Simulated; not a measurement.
Clean, relaxed (110) slab of W (Im-3m (No. 229)), 3 planes, outer planes W (top) and W (bottom):

```
CELL_PARAMETERS angstrom
5.47220 0.00000 0.00000
-1.82407 5.15924 0.00000
0.00000 0.00000 20.46803
ATOMIC_POSITIONS crystal
W 0.25000 0.25000 0.39085
W 0.25000 0.75000 0.39085
W 0.75000 0.25000 0.39085
W 0.75000 0.75000 0.39085
W 0.50000 0.50000 0.49763
W 0.50000 0.00000 0.49763
W 0.00000 0.50000 0.49763
W 0.00000 0.00000 0.49763
W 0.75000 0.75000 0.60437
W 0.75000 0.25000 0.60437
W 0.25000 0.75000 0.60437
W 0.25000 0.25000 0.60437
```

Level of theory: DFT PBE+D3(BJ), scalar-relativistic, plane waves, PAW. Plane waves to 420 eV, a k mesh through Γ of 4×4×1 on the computed 12-atom cell and Gaussian smearing (0.10 eV); no spin polarisation. The cell repeats along c with a dipole correction in the vacuum.

Molecules are relaxed on the top face of this slab, one a cell, from one to three starts each, in surface cells of the areas given, and the lowest end is kept. E_ads counts from the clean slab and the free molecule (negative is bound; no zero-point or thermal terms).

Problem. Here are CHF3, GeH4, H2O, HCOOH, HCl, O2, OH, SF6. From some start, which split or rearrange on this face, which add to it whole by a covalent bond, and which only rest on it?

Solution. They end as follows:

```json
{"molecule": "O2", "E_ads (eV)": "-7.61", "end": "splits into O + O", "shortest contact (Å)": "O–W 1.94", "cell (Å²)": "28"}
{"molecule": "GeH4", "E_ads (eV)": "-4.45", "end": "splits into GeH + H + H + H", "shortest contact (Å)": "H–W 1.88", "cell (Å²)": "28"}
{"molecule": "OH", "E_ads (eV)": "-4.36", "end": "whole", "shortest contact (Å)": "O–W 2.12", "cell (Å²)": "28"}
{"molecule": "HCl", "E_ads (eV)": "-2.88", "end": "splits into Cl + H", "shortest contact (Å)": "H–W 1.89", "cell (Å²)": "28"}
{"molecule": "HCOOH", "E_ads (eV)": "-1.07", "end": "whole", "shortest contact (Å)": "O–W 2.17", "cell (Å²)": "28"}
{"molecule": "H2O", "E_ads (eV)": "-0.75", "end": "whole", "shortest contact (Å)": "O–W 2.32", "cell (Å²)": "28"}
{"molecule": "SF6", "E_ads (eV)": "-0.34", "end": "whole", "shortest contact (Å)": "F–W 3.18", "cell (Å²)": "28"}
{"molecule": "CHF3", "E_ads (eV)": "-0.25", "end": "whole", "shortest contact (Å)": "F–W 3.17", "cell (Å²)": "28"}
```

O2, GeH4, HCl split or rearrange; OH, HCOOH, H2O stay whole but form a covalent bond with the face; SF6, CHF3 only rest on it (a contact under 1.2 times the sum of covalent radii counts as a bond). None of these ends needed a barrier to be crossed; a whole end doesn't rule out a reaction over one.

Wall time of the runs, where recorded: PBE+D3(BJ) cell relaxation, 1.4 s on 4 threads; PBE+D3(BJ) single point (24 runs, 2 to 19 atoms), 1.4 to 27 s each on 4 to 8 threads; PBE+D3(BJ) relaxation (26 runs, 2 to 19 atoms), 11 s to 26 min each on 1 to 8 threads. They ran on various AMD EPYC, Arm Neoverse and Intel Xeon processors (where recorded). Launch command of the longest: `dft run input.yaml --threads 4 --pin off --max-ram 10240MiB --backend cpu --events-out ev --progress --plain --runs-dir out`. The times give a sense of scale, and aren't a controlled comparison. Some hosts were shared, and the program was a development build.
